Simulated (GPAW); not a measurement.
Runs of GPAW 26.7.0 on DyN. Symmetry: Fm-3m, No. 225, cubic system. The conventional cell has a = 4.905 Å, b = 4.905 Å, c = 4.905 Å, α = 90.00°, β = 90.00°, γ = 90.00°. Dy (site symmetry m-3m) is surrounded by 6 N at 2.45 Å. Around N (site symmetry m-3m) lie 6 Dy at 2.45 Å. 

```csv
task,level,potentials or basis,spin,cell,k mesh,band path,band points,optimizer,fmax,max steps,pressure (GPa),moment (μB)
band structure,LDA,"the program's PAW data sets (release 1.2.1) made for this functional, pw","collinear, ferromagnetic start",as given,9 × 9 × 9,"GXWKGLUWLK,UX",100,-,-,-,-12.4,5.02
relaxation of cell and atoms,LDA,"the program's PAW data sets (release 1.2.1) made for this functional, pw","collinear, ferromagnetic start",relaxed,9 × 9 × 9,-,-,FIRE,0.02 eV/Å,100,0.2,5.02
band structure,r2SCAN,"GPAW PAW data sets (gpaw-data 1.2.1), pw","collinear, ferromagnetic start",as given,9 × 9 × 9,"GXWKGLUWLK,UX",100,-,-,-,-4.7,5.02
band structure,rSCAN,"GPAW PAW data sets (gpaw-data 1.2.1), pw","collinear, ferromagnetic start, SOC",as given,7 × 7 × 7,"GXWKGLUWLK,UX",100,-,-,-,(a),5.03
band structure,r2SCAN,"GPAW PAW data sets (gpaw-data 1.2.1), pw","collinear, ferromagnetic start, SOC",as given,7 × 7 × 7,"GXWKGLUWLK,UX",100,-,-,-,-4.8,5.03
```

Alike in all rows: cutoff (eV) 800; smearing fermi-dirac 0.05 eV.

Q: Fill in the values left out.

A: (a) -5.0.

Caveats: one-centre terms of the f shell are cut off; the magnetic or orbital state may not be the lowest; the PAW data sets were made with another functional, which shifts forces and pressure a little (some runs); spin-orbit coupling was added after a scalar SCF, so levels and gaps hold it while energy, forces, pressure and moments don't (some runs).

Not every run made on this cell is shown here.

Wall times with 2 atoms in the input: LDA band structure, 2.6 min; LDA cell relaxation, 4 min; rSCAN band structure, 7.8 min; r2SCAN band structure (2 runs), 7.7 to 10 min each. They ran on one thread of Arm Neoverse V1 or Arm Neoverse V2. The times give a sense of scale, and aren't a controlled comparison. The hosts were shared with other jobs.
